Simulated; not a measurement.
**Relaxation: ScPO4**

input.yaml:

```yaml
crystal:
  lattice:
    - [-3.32985416, 3.32985416, 2.93415287]
    - [3.32985416, -3.32985416, 2.93415287]
    - [3.32985416, 3.32985416, -2.93415287]
  atoms:
    - { symbol: Sc, position: [0.875, 0.125, 0.75] }
    - { symbol: Sc, position: [0.125, 0.875, 0.25] }
    - { symbol: P, position: [0.625, 0.375, 0.25] }
    - { symbol: P, position: [0.375, 0.625, 0.75] }
    - { symbol: O, position: [0.2767, 0.2067, 0.07] }
    - { symbol: O, position: [0.2067, 0.6367, 0.93] }
    - { symbol: O, position: [0.6367, 0.2067, 0.43] }
    - { symbol: O, position: [0.2067, 0.2767, 0.57] }
    - { symbol: O, position: [0.7233, 0.7933, 0.93] }
    - { symbol: O, position: [0.7933, 0.7233, 0.43] }
    - { symbol: O, position: [0.3633, 0.7933, 0.57] }
    - { symbol: O, position: [0.7933, 0.3633, 0.07] }
  symmetry: { tolerance: 0.0003 }
kpoints:
  mp_grid: { grid: [5, 5, 5], shift: [0, 0, 0] }
magnetization:
  spin_polarized: false
scf:
  occupations: { method: fermi_dirac }
  lower_state_search: "off"
hamiltonian:
  pseudopotentials: { kind: paw }
  xc: lda
basis:
  ecutwfc: 420
  fft_grid_basis: typed
relax:
  max_steps: 60
  cell: { p_target: 0.0 }
output:
  forces: true
  stress: true
  eigenvalues: true
  bader: true
  populations: true
  elf: true
  write_potential: true
  volumetric_format: npy
  dos:
    e_range: [-12, 8]
    de: 0.05
    projected: { site_lists: { O: [O], P: [P], Sc: [Sc] } }
checkpoint:
  read: saved_state
```

Launch command:

```bash
dft run input.yaml --threads 2 --pin off --max-ram 3584MiB --backend cpu --events-out ev --progress --plain --runs-dir out
```

Origin of the cell: a database entry, scaled a little.

The smearing width isn't typed, so it takes its default of 0.1 eV.

The saved state is a converged single point of the same cell.

Steps («new basis» is an SCF on plane waves selected anew at the same cell):

```csv
step,ΔF (meV/atom),max force component (eV/Å),P (GPa),volume (Å³),SCF iterations,step was
1,0.0,0.287,-12.21,130.13,5,accepted
2,-29.4,0.434,-2.57,122.50,6,accepted
3,-31.7,0.058,-0.27,121.74,5,accepted
4,-31.8,0.008,0.01,121.68,4,accepted
5,-28.7,0.006,-0.56,121.68,6,new basis
6,-28.9,0.009,0.08,121.28,5,accepted
7,-28.9,0.002,0.00,121.30,4,accepted
8,-28.7,0.002,-0.02,121.30,4,new basis
```

Step 1, with forces in eV/Å:

```xyz
12
Lattice="-3.330 3.330 2.934 3.330 -3.330 2.934 3.330 3.330 -2.934" Properties=species:S:1:pos:R:3:forces:R:3 pbc="T T T" step=1
Sc    0.000    4.995    0.734    0.000    0.000    0.000
Sc    3.330   -1.665    2.201    0.000    0.000    0.000
P     0.000    1.665    2.201    0.000    0.000    0.000
P     3.330    1.665    0.734    0.000    0.000    0.000
O     0.000    0.466    1.213    0.000    0.287    0.016
O     4.529    1.665   -0.254   -0.287    0.000    0.016
O     0.000    2.864    1.213    0.000   -0.287    0.016
O     2.131    1.665   -0.254    0.287    0.000    0.016
O     3.330    2.864    1.721    0.000   -0.287   -0.016
O     1.199    1.665    3.188   -0.287    0.000   -0.016
O     3.330    0.466    1.721    0.000    0.287   -0.016
O    -1.199    1.665    3.188    0.287    0.000   -0.016
```

Step 2, with forces in eV/Å:

```xyz
12
Lattice="-3.271 3.271 2.863 3.271 -3.271 2.863 3.271 3.271 -2.863" Properties=species:S:1:pos:R:3:forces:R:3 pbc="T T T" step=2
Sc    0.000    4.906    0.716    0.000    0.000    0.000
Sc    3.271   -1.635    2.147    0.000    0.000    0.000
P     0.000    1.635    2.147    0.000    0.000    0.000
P     3.271    1.635    0.716    0.000    0.000    0.000
O     0.000    0.444    1.165    0.000    0.434    0.304
O     4.462    1.635   -0.266   -0.434    0.000    0.304
O     0.000    2.827    1.165    0.000   -0.434    0.304
O     2.079    1.635   -0.266    0.434    0.000    0.304
O     3.271    2.827    1.698    0.000   -0.434   -0.304
O     1.192    1.635    3.129   -0.434    0.000   -0.304
O     3.271    0.444    1.698    0.000    0.434   -0.304
O    -1.192    1.635    3.129    0.434    0.000   -0.304
```

Step 3, with forces in eV/Å:

```xyz
12
Lattice="-3.258 3.258 2.867 3.258 -3.258 2.867 3.258 3.258 -2.867" Properties=species:S:1:pos:R:3:forces:R:3 pbc="T T T" step=3
Sc    0.000    4.887    0.717    0.000    0.000    0.000
Sc    3.258   -1.629    2.150    0.000    0.000    0.000
P     0.000    1.629    2.150    0.000    0.000    0.000
P     3.258    1.629    0.717    0.000    0.000    0.000
O     0.000    0.446    1.172    0.000    0.058    0.050
O     4.442    1.629   -0.262   -0.058    0.000    0.050
O     0.000    2.812    1.172    0.000   -0.058    0.050
O     2.075    1.629   -0.262    0.058    0.000    0.050
O     3.258    2.812    1.695    0.000   -0.058   -0.050
O     1.183    1.629    3.129   -0.058    0.000   -0.050
O     3.258    0.446    1.695    0.000    0.058   -0.050
O    -1.183    1.629    3.129    0.058    0.000   -0.050
```

Step 5, with forces in eV/Å:

```xyz
12
Lattice="-3.256 3.256 2.869 3.256 -3.256 2.869 3.256 3.256 -2.869" Properties=species:S:1:pos:R:3:forces:R:3 pbc="T T T" step=5
Sc    0.000    4.884    0.717    0.000    0.000    0.000
Sc    3.256   -1.628    2.152    0.000    0.000    0.000
P     0.000    1.628    2.152    0.000    0.000    0.000
P     3.256    1.628    0.717    0.000    0.000    0.000
O     0.000    0.446    1.174    0.000   -0.006    0.001
O     4.438    1.628   -0.261    0.006    0.000    0.001
O     0.000    2.810    1.174    0.000    0.006    0.001
O     2.074    1.628   -0.261   -0.006    0.000    0.001
O     3.256    2.810    1.695    0.000    0.006   -0.001
O     1.182    1.628    3.130    0.006    0.000   -0.001
O     3.256    0.446    1.695    0.000   -0.006   -0.001
O    -1.182    1.628    3.130   -0.006    0.000   -0.001
```

Step 8, with forces in eV/Å:

```xyz
12
Lattice="-3.252 3.252 2.868 3.252 -3.252 2.868 3.252 3.252 -2.868" Properties=species:S:1:pos:R:3:forces:R:3 pbc="T T T" step=8
Sc    0.000    4.878    0.717    0.000    0.000    0.000
Sc    3.252   -1.626    2.151    0.000    0.000    0.000
P     0.000    1.626    2.151    0.000    0.000    0.000
P     3.252    1.626    0.717    0.000    0.000    0.000
O     0.000    0.444    1.174    0.000    0.001   -0.002
O     4.434    1.626   -0.260   -0.001    0.000   -0.002
O     0.000    2.808    1.174    0.000   -0.001   -0.002
O     2.070    1.626   -0.260    0.001    0.000   -0.002
O     3.252    2.808    1.694    0.000   -0.001    0.002
O     1.182    1.626    3.128   -0.001    0.000    0.002
O     3.252    0.444    1.694    0.000    0.001    0.002
O    -1.182    1.626    3.128    0.001    0.000    0.002
```

| Property | Result |
| --- | --- |
| Free energy lowered by | 28.7 meV/atom |
| Volume change | -6.79 % |
| Final pressure | -0.02 GPa |
| Relaxation steps listed | 8 |
| Gap on the mesh | 4.80 eV |

Caveats: the relaxation held the start's symmetry, so the end may be a saddle point.

Time: 69 s on 2 threads of Arm Neoverse V2, with other jobs on the host, peak memory 0.46 GiB, from a saved density.
